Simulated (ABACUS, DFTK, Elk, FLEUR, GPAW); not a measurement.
**AgCl: energy against volume and a worked fit**

```xyz
2
Lattice="0.0000 2.7350 2.7350 2.7350 0.0000 2.7350 2.7350 2.7350 0.0000" Properties=species:S:1:pos:R:3 pbc="T T T"
Ag    0.0000    0.0000    0.0000
Cl    2.7350    2.7350    2.7350
```

The cell was scaled at fixed shape and fractions and run with Elk, all-electron APW+lo, large basis; PBEsol, k mesh 8 × 8 × 8 on the cell of 2 atoms, fermi-dirac occupations of 0.05 eV, no spin polarisation, no spin-orbit coupling. Energies are those that the program minimises, any entropy of the smearing included.

```tsv
V (Å³/atom)	energy over the lowest row (meV/atom)
19.2309	9.059
19.6401	2.777
20.0492	0.000
20.4584	?
20.8676	3.326
21.2768	8.725
21.6859	16.214
```

Task: Fit the third-order Birch-Murnaghan form, give V0, B0 and B′, and predict the energy left open.

Result: With y = (V0/V)^(2/3), E = E0 + (9 V0 B0/16) [(y - 1)³ B′ + (y - 1)² (6 - 4y)]. Least squares through the rows shown give V0 = 20.2084 Å³/atom, E0 = -0.225 meV, B0 = 56.64 GPa (1 eV/Å³ = 160.218 GPa) and B′ = 5.36, with a largest miss of 0.003 meV. At V = 20.4584 the form with these constants gives 0.308 meV; the run gave 0.314 meV an atom. Other set-ups at this level, from all their volumes (Å³/atom, GPa): ABACUS, PseudoDojo NC SR 0.4.1 PBEsol standard, plane waves: V0 20.210, B0 56.66; DFTK, PseudoDojo SR PBEsol 0.4.1 standard (PBEsol): V0 20.211, B0 56.66; FLEUR, all-electron, FLAPW: V0 20.216, B0 56.58; GPAW, PAW data sets generated for this functional: V0 20.279, B0 56.42.

Wall time of the runs with 2 atoms in the input, where recorded: PBEsol equation of state in GPAW, 2.4 min on one thread. They ran on various Arm Neoverse and Intel Xeon processors. The times give a sense of scale. The hosts were shared, so the times are rough.
